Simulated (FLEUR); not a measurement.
# TiRu (Pm-3m) in FLEUR: further runs

Runs on TiRu. Level: PBE. Tasks: equation of state.

Everything below comes from runs of FLEUR MaX-R8.1 (later development tree). Logs are shortened: lines on timing, memory, paths and dates and some standing lists are left out, and cuts for length are marked.

**1. The crystal as given**

It takes space group Pm-3m (No. 221, cubic). The conventional cell has a = 3.067 Å, b = 3.067 Å, c = 3.067 Å, α = 90.00°, β = 90.00°, γ = 90.00°. Ru (site symmetry m-3m) has 8 Ti at 2.66 Å as nearest neighbours. Ti (site symmetry m-3m) is surrounded by 8 Ru at 2.66 Å.

**2. Equation of state, PBE, 13.56 Å³/atom (volume scaled by 0.94)**

The input, inp.xml:

```xml
<?xml version="1.0" encoding="UTF-8" standalone="no"?>
<fleurInput fleurInputVersion="0.39">
   <comment>
      TiRu                                                                                                
   </comment>
   <calculationSetup>
      <cutoffs Kmax="4.73" Gmax="14.7" GmaxXC="14.7" numbands="0"/>
      <scfLoop itmax="60" minDistance="0.00001" maxIterBroyd="15" imix="Anderson" alpha="0.05" precondParam="0.0" spinf="2.0" sdNocoIR="T"/>
      <coreElectrons ctail="T" frcor="F" kcrel="0" coretail_lmax="0"/>
      <xcFunctional name="pbe" relativisticCorrections="F"/>
      <magnetism jspins="1"/>
      <soc l_soc="F" theta="0.0" phi="0.0" spav="F"/>
      <expertModes spex="0" secvar="F"/>
      <geometryOptimization l_f="F" forcealpha="1.0" forcemix="BFGS" epsdisp="0.0005" epsforce="0.0002"/>
      <ldaU l_linMix="F" mixParam="0.05" spinf="1.0"/>
   </calculationSetup>
   <cell>
      <bzIntegration valenceElectrons="28.0" mode="hist" fermiSmearingEnergy="0.00183747">
         <kPointListSelection listName="default-1"/>
         <!-- k-points included here -->
         <xi:include xmlns:xi="http://www.w3.org/2001/XInclude" href="kpts.xml"> </xi:include>
      </bzIntegration>
      <!-- symmetry operations included here -->
      <xi:include xmlns:xi="http://www.w3.org/2001/XInclude" href="sym.xml"> </xi:include>
      <bulkLattice scale="0.9795861087">
         <bravaisMatrix>
            <row-1>    5.7957900241482001     0.0000000000000000     0.0000000000000000</row-1>
            <row-2>    0.0000000000000000     5.7957900241482001     0.0000000000000000</row-2>
            <row-3>    0.0000000000000000     0.0000000000000000     5.7957900241482001</row-3>
         </bravaisMatrix>
      </bulkLattice>
   </cell>
   <atomSpecies>
      <species name="Ruthenium (Ru)" element="Ru" atomicNumber="44">
         <mtSphere radius="2.44" gridPoints="829" logIncrement="0.015"/>
         <atomicCutoffs lmax="10" lnonsphr="8"/>
         <electronConfig flipSpins="F">
            <coreConfig>(1s1/2) (2s1/2) (2p1/2) (2p3/2) (3s1/2) (3p1/2) (3p3/2) (3d3/2) (3d5/2)</coreConfig>
            <valenceConfig>(4s1/2) (4p1/2) (4p3/2) (5s1/2) (4d3/2) (4d5/2)</valenceConfig>
            <stateOccupation state="(5s1/2)" spinUp="0.500000" spinDown="0.500000"/>
            <stateOccupation state="(4d3/2)" spinUp="1.400000" spinDown="1.400000"/>
            <stateOccupation state="(4d5/2)" spinUp="2.100000" spinDown="2.100000"/>
         </electronConfig>
         <energyParameters s="5" p="5" d="4" f="4"/>
         <lo type="SCLO" l="0" n="4" eDeriv="0"/>
         <lo type="SCLO" l="1" n="4" eDeriv="0"/>
         <lo type="SCLO" l="1" n="4" eDeriv="1"/>
         <lo type="SCLO" l="2" n="4" eDeriv="2"/>
         <lo type="SCLO" l="3" n="4" eDeriv="2"/>
      </species>
      <species name="Titanium (Ti)" element="Ti" atomicNumber="22">
         <mtSphere radius="2.07" gridPoints="707" logIncrement="0.017"/>
         <atomicCutoffs lmax="9" lnonsphr="7"/>
         <electronConfig flipSpins="F">
            <coreConfig>(1s1/2) (2s1/2) (2p1/2) (2p3/2)</coreConfig>
            <valenceConfig>(3s1/2) (3p1/2) (3p3/2) (4s1/2) (3d3/2) (3d5/2)</valenceConfig>
            <stateOccupation state="(3d3/2)" spinUp="0.400000" spinDown="0.400000"/>
            <stateOccupation state="(3d5/2)" spinUp="0.600000" spinDown="0.600000"/>
         </electronConfig>
         <energyParameters s="4" p="4" d="3" f="4"/>
         <lo type="SCLO" l="0" n="3" eDeriv="0"/>
         <lo type="SCLO" l="1" n="3" eDeriv="0"/>
         <lo type="SCLO" l="1" n="3" eDeriv="1"/>
         <lo type="SCLO" l="2" n="3" eDeriv="2"/>
         <lo type="SCLO" l="3" n="4" eDeriv="2"/>
      </species>
   </atomSpecies>
   <atomGroups>
      <atomGroup species="Ruthenium (Ru)">
         <relPos label="                   1">.0000000000 .0000000000 .0000000000</relPos>
         <force calculate="T" relaxXYZ="TTT"/>
      </atomGroup>
      <atomGroup species="Titanium (Ti)">
         <relPos label="                   2">1.000/2.000 1.000/2.000 1.000/2.000</relPos>
         <force calculate="T" relaxXYZ="TTT"/>
      </atomGroup>
   </atomGroups>
   <output dos="F" band="F" slice="F">
      <checks vchk="F" cdinf="F"/>
      <bandDOS minEnergy="-.5*Htr" maxEnergy="0.5*Htr" sigma="0.015" storeEVData="T"/>
      <vacuumDOS vacdos="F" integ="F" star="F" nstars="0" locx1="0.0" locy1="0.0" locx2="0.0" locy2="0.0" nstm="0" tworkf="0.0"/>
      <unfoldingBand unfoldBand="F" supercellX="1" supercellY="1" supercellZ="1"/>
      <plotting iplot="0" polar="F">
         <plot TwoD="T" vec1="  1.0  0.0  0.0" vec2="  0.0  1.0  0.0" vec3="  0.0  0.0  1.0" zero="  0.0  0.0  0.0" file="plot"/>
      </plotting>
      <chargeDensitySlicing numkpt="0" minEigenval="0.0" maxEigenval="0.0" nnne="0" pallst="F"/>
      <specialOutput eonly="F"/>
      <moessbauerParams electricFieldGradient="T" isomerShift="T" coreHyperfine="T" valenceHyperfine="T"/>
      <magneticCircularDichroism mcd="F" energyLo="-10.0" energyUp="0.0"/>
   </output>
  <!-- We include the file relax.xml here to enable relaxations (see documentation) -->
  <xi:include xmlns:xi="http://www.w3.org/2001/XInclude" href="relax.xml"> <xi:fallback/> </xi:include>
</fleurInput>
```

Potentials or basis: all-electron, FLAPW.

Launch:

```bash
$ inpgen -f crystal.txt -profile fastHighL
$ # inp.xml edited to the form shown
$ fleur_MPI
```

The program printed:

```text
Welcome to FLEUR        (www.flapw.de)
      MaX-Release 8.1          (www.max-centre.eu)

 ========== k-point set info ==========
 Selected k-point list: default-1
 k-point list type: mesh
 9 x 9 x 9
 Number of k points: 35

 ------------Calculation Setup---------------------------
 Number of MPI-tasks      :            1
 Number of PE/node        :            1
 Number of OMP-threads    :            1
 Most efficient MPI parallelization for:
           1           5           7          35
 Additional eigenvalue parallelization possible
 Number of basis functions:          411
 Approximate size of matrices (H+S) per k-point:         0.003 GB
 --------------------------------------------------------
 Iteration:     1   Distance:      22.35488779 me/bohr^3
 Iteration:     2   Distance:      16.97748842 me/bohr^3
 Iteration:     3   Distance:      10.56934181 me/bohr^3
 Iteration:     4   Distance:       5.69194305 me/bohr^3
 Iteration:     5   Distance:       5.19782497 me/bohr^3
 Iteration:     6   Distance:       5.40062831 me/bohr^3
 Iteration:     7   Distance:       0.88232195 me/bohr^3
 Iteration:     8   Distance:       0.39374721 me/bohr^3
 Iteration:     9   Distance:       0.33380311 me/bohr^3
 Iteration:    10   Distance:       0.08350811 me/bohr^3
 Iteration:    11   Distance:       0.06135888 me/bohr^3
 Iteration:    12   Distance:       0.03038971 me/bohr^3
 Iteration:    13   Distance:       0.00118061 me/bohr^3
 Iteration:    14   Distance:       0.00158460 me/bohr^3
 Iteration:    15   Distance:       0.00021713 me/bohr^3
 Iteration:    16   Distance:       0.00018403 me/bohr^3
 Iteration:    17   Distance:       0.00014947 me/bohr^3
 Iteration:    18   Distance:       0.00006211 me/bohr^3
 Iteration:    19   Distance:       0.00001782 me/bohr^3
 Iteration:    20   Distance:       0.00001017 me/bohr^3
 Iteration:    21   Distance:       0.00000065 me/bohr^3

 ********************************************************************
 Run finished successfully
 Stop message:
   all done
 ********************************************************************
```

It took 40 s on 1 thread of Arm Neoverse V2, shared host; peak memory 0.07 GiB.

Results:

```
Free energy                                           : -146553.1856 eV
Band gap on the k mesh                                : none (metal or under the smearing width)
Valence electrons inside the program's atomic spheres : Ru 14.70; Ti 9.75 (radii Ru 2.44, Ti 2.07 bohr)
```

**3. Equation of state, PBE, 13.85 Å³/atom (volume scaled by 0.96)**

Edit inp.xml of step 2 so:

```diff
@@ -24,3 +24,3 @@
       <xi:include xmlns:xi="http://www.w3.org/2001/XInclude" href="sym.xml"> </xi:include>
-      <bulkLattice scale="0.9795861087">
+      <bulkLattice scale="0.9864848297">
          <bravaisMatrix>
```

Potentials or basis: all-electron, FLAPW.

Launch:

```bash
$ inpgen -f crystal.txt -profile fastHighL
$ # inp.xml edited to the form shown
$ fleur_MPI
```

Run time: 38 s. Hardware: 1 thread of Arm Neoverse V2, shared host; peak memory 0.07 GiB.

The run converged. Its results:

```yaml
Free_energy: -146553.2444 eV
Band_gap_on_the_k_mesh: none (metal or under the smearing width)
Valence_electrons_inside_the_program's_atomic_spheres: Ru 14.66; Ti 9.72 (radii Ru 2.44, Ti 2.07 bohr)
```

**4. Equation of state, PBE, 14.14 Å³/atom (volume scaled by 0.98)**

Edit inp.xml of step 3 so:

```diff
@@ -24,3 +24,3 @@
       <xi:include xmlns:xi="http://www.w3.org/2001/XInclude" href="sym.xml"> </xi:include>
-      <bulkLattice scale="0.9864848297">
+      <bulkLattice scale="0.9932883884">
          <bravaisMatrix>
```

Launch:

```bash
$ inpgen -f crystal.txt -profile fastHighL
$ # inp.xml edited to the form shown
$ fleur_MPI
```

It took 38 s on 1 thread of Arm Neoverse V2, shared host; peak memory 0.07 GiB.

The run converged. Its results:

| Item | Value |
| --- | --- |
| Free energy | -146553.2829 eV |
| Band gap on the k mesh | none (metal or under the smearing width) |
| Valence electrons inside the program's atomic spheres | Ru 14.63; Ti 9.70 (radii Ru 2.44, Ti 2.07 bohr) |

**5. Equation of state, PBE, 14.42 Å³/atom**

Edit inp.xml of step 4 so:

```diff
@@ -24,3 +24,3 @@
       <xi:include xmlns:xi="http://www.w3.org/2001/XInclude" href="sym.xml"> </xi:include>
-      <bulkLattice scale="0.9932883884">
+      <bulkLattice scale="1.0000000000">
          <bravaisMatrix>
```

Launch:

```bash
$ inpgen -f crystal.txt -profile fastHighL
$ # inp.xml edited to the form shown
$ fleur_MPI
```

Wall time 38 s (1 thread of Arm Neoverse V2, shared host); peak memory 0.07 GiB.

It converged, with:

```yaml
Free_energy: -146553.3029 eV
Band_gap_on_the_k_mesh: none (metal or under the smearing width)
Valence_electrons_inside_the_program's_atomic_spheres: Ru 14.59; Ti 9.68 (radii Ru 2.44, Ti 2.07 bohr)
```

**6. Equation of state, PBE, 14.71 Å³/atom (volume scaled by 1.02)**

Edit inp.xml of step 5 so:

```diff
@@ -24,3 +24,3 @@
       <xi:include xmlns:xi="http://www.w3.org/2001/XInclude" href="sym.xml"> </xi:include>
-      <bulkLattice scale="1.0000000000">
+      <bulkLattice scale="1.0066227096">
          <bravaisMatrix>
```

Potentials or basis: all-electron, FLAPW.

Launch:

```bash
$ inpgen -f crystal.txt -profile fastHighL
$ # inp.xml edited to the form shown
$ fleur_MPI
```

It took 39 s on 1 thread of Arm Neoverse V2, shared host; peak memory 0.07 GiB.

Results (log left out):

* Free energy: -146553.3064 eV
* Band gap on the k mesh: none (metal or under the smearing width)
* Valence electrons inside the program's atomic spheres: Ru 14.56; Ti 9.66 (radii Ru 2.44, Ti 2.07 bohr)

**7. Equation of state, PBE, 15.00 Å³/atom (volume scaled by 1.04)**

Edit inp.xml of step 6 so:

```diff
@@ -24,3 +24,3 @@
       <xi:include xmlns:xi="http://www.w3.org/2001/XInclude" href="sym.xml"> </xi:include>
-      <bulkLattice scale="1.0066227096">
+      <bulkLattice scale="1.0131594038">
          <bravaisMatrix>
```

Launch:

```bash
$ inpgen -f crystal.txt -profile fastHighL
$ # inp.xml edited to the form shown
$ fleur_MPI
```

Wall time 41 s (1 thread of Arm Neoverse V2, shared host); peak memory 0.07 GiB.

Results (log left out):

```yaml
Free_energy: -146553.2950 eV
Band_gap_on_the_k_mesh: none (metal or under the smearing width)
Valence_electrons_inside_the_program's_atomic_spheres: Ru 14.53; Ti 9.64 (radii Ru 2.44, Ti 2.07 bohr)
```

**8. Equation of state, PBE, 15.29 Å³/atom (volume scaled by 1.06)**

Edit inp.xml of step 7 so:

```diff
@@ -24,3 +24,3 @@
       <xi:include xmlns:xi="http://www.w3.org/2001/XInclude" href="sym.xml"> </xi:include>
-      <bulkLattice scale="1.0131594038">
+      <bulkLattice scale="1.0196128224">
          <bravaisMatrix>
```

Launch:

```bash
$ inpgen -f crystal.txt -profile fastHighL
$ # inp.xml edited to the form shown
$ fleur_MPI
```

Wall time 41 s (1 thread of Arm Neoverse V2, shared host); peak memory 0.07 GiB.

The run converged. Its results:

```yaml
Free_energy: -146553.2702 eV
Band_gap_on_the_k_mesh: none (metal or under the smearing width)
Valence_electrons_inside_the_program's_atomic_spheres: Ru 14.50; Ti 9.62 (radii Ru 2.44, Ti 2.07 bohr)
```

**9. Equation of state, PBE**

Potentials or basis: all-electron, FLAPW.

No new run: the results of the series are fitted here.

What came out:

```
Equilibrium volume                      : 14.63 Å³/atom
Bulk modulus                            : 216 GPa
Pressure derivative of the bulk modulus : 4.3
```

Energy against volume, from the lowest point:
| volume (Å³/atom) | energy (meV/atom) |
| --- | --- |
| 13.559 | 60.42 |
| 13.848 | 30.99 |
| 14.136 | 11.77 |
| 14.425 | 1.74 |
| 14.713 | 0.00 |
| 15.002 | 5.70 |
| 15.290 | 18.08 |

PBE usually gives volumes a little too large and moduli too small. Zero-point motion and thermal expansion aren't in these numbers.
